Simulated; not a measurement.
Write a Python script for the DFT code, driven from Python that makes a convergence test of the k-point mesh of Li₃Sb, space group Fm-3m. Level of theory (first run): PBE, PAW, cutoff 470 eV, 2×2×2 k-points, fixed occupations. The script varies mesh: (2, 2, 2), (3, 3, 3), (4, 4, 4), (5, 5, 5), (6, 6, 6), (7, 7, 7).

```xyz
4
Lattice="0.0000 3.2865 3.2865 3.2865 0.0000 3.2865 3.2865 3.2865 0.0000" Properties=species:S:1:pos:R:3 pbc="T T T"
Li    1.6433    1.6433    1.6433
Li    4.9298    4.9298    4.9298
Li    3.2865    3.2865    3.2865
Sb    0.0000    0.0000    0.0000
```

The script, `run_kconv.py`:
```python
"""Convergence of Li3Sb with the k-point mesh."""

import dft as az
from pymatgen.core import Lattice, Structure
from pymatgen.io.ase import AseAtomsAdaptor
from tabulate import tabulate


def main() -> None:
    pmg_structure = Structure(
        Lattice([(0.0, 3.2865, 3.2865), (3.2865, 0.0, 3.2865), (3.2865, 3.2865, 0.0)]),
        ["Li", "Li", "Li", "Sb"],
        [
            (0.25, 0.25, 0.25),
            (0.75, 0.75, 0.75),
            (0.5, 0.5, 0.5),
            (0.0, 0.0, 0.0),
        ],
    )
    crystal = az.Crystal.from_ase(AseAtomsAdaptor.get_atoms(pmg_structure))

    calc = (
        crystal.calculation()
        .functional("pbe")
        .occupations("Fixed")
        .scf(tolerance=1e-06)
        .basis(470, density_ratio=8)
        .accuracy("medium")
        .stress()
    )

    rows = []
    for value in [(2, 2, 2), (3, 3, 3), (4, 4, 4), (5, 5, 5), (6, 6, 6), (7, 7, 7)]:
        rep = calc.kpoints(*value).run(threads=1).report
        rows.append((value, rep["free_energy_ev"] / len(rep["lattice"]["sites"]), rep["n_iterations"], sum(rep["stress_gpa"][i][i] for i in range(3)) / 3, rep["n_kpoints"]))

    print(tabulate(rows, headers=["mesh", "F/atom (eV)", "iterations", "P (GPa)", "k-points"], floatfmt=".4f", tablefmt="plain"))

    # the last row is the reference
    for row in rows[:-1]:
        shift = 1000 * (row[1] - rows[-1][1])
        print(f"{row[0]}: {shift:+.2f} meV/atom" + ("  (within 1 meV)" if abs(shift) < 1 else ""))


if __name__ == "__main__":
    main()
```

Running `python run_kconv.py` prints:
```text
DeckWarning: output.stress: scf.convergence.dr2_threshold = 1e-6 eV is looser than the 4e-10 eV advised for a printed stress (1e-10 eV for each atom of the cell: 4). What an SCF threshold leaves in a stress goes as its square root, and in the free energy as [...]
mesh         F/atom (eV)    iterations    P (GPa)    k-points
(2, 2, 2)     -1774.9277             6     2.0350           3
(3, 3, 3)     -1775.2177             6    -0.0245           4
(4, 4, 4)     -1775.2652             6    -0.2947           8
(5, 5, 5)     -1775.2762             6    -0.3290          10
(6, 6, 6)     -1775.2793             6    -0.3340          16
(7, 7, 7)     -1775.2803             6    -0.3346          20
(2, 2, 2): +352.64 meV/atom
(3, 3, 3): +62.58 meV/atom
(4, 4, 4): +15.07 meV/atom
(5, 5, 5): +4.11 meV/atom
(6, 6, 6): +0.98 meV/atom  (within 1 meV)
```
(Warnings from the package without file and line, shortened.)

From 6×6×6 on it stays within 1 meV an atom of the value at 7×7×7; the first row (2×2×2) is off by 352.6 meV and the last but one by 0.98 meV. That rests on few rows after larger swings, so the series isn't shown to be converged. The pressure moves from 2.04 to -0.33 GPa.

Notes:
- Pressure is positive in compression.
- The starting cell is as deposited in a crystallographic database; the results hold for this polymorph, which needn't be the stable one.
- Shifts are counted from the finest mesh, which is itself no proven limit.
- Cost: of the order of 11 core-seconds.

(Lines on the test bed's own set-up are left out of the output.)
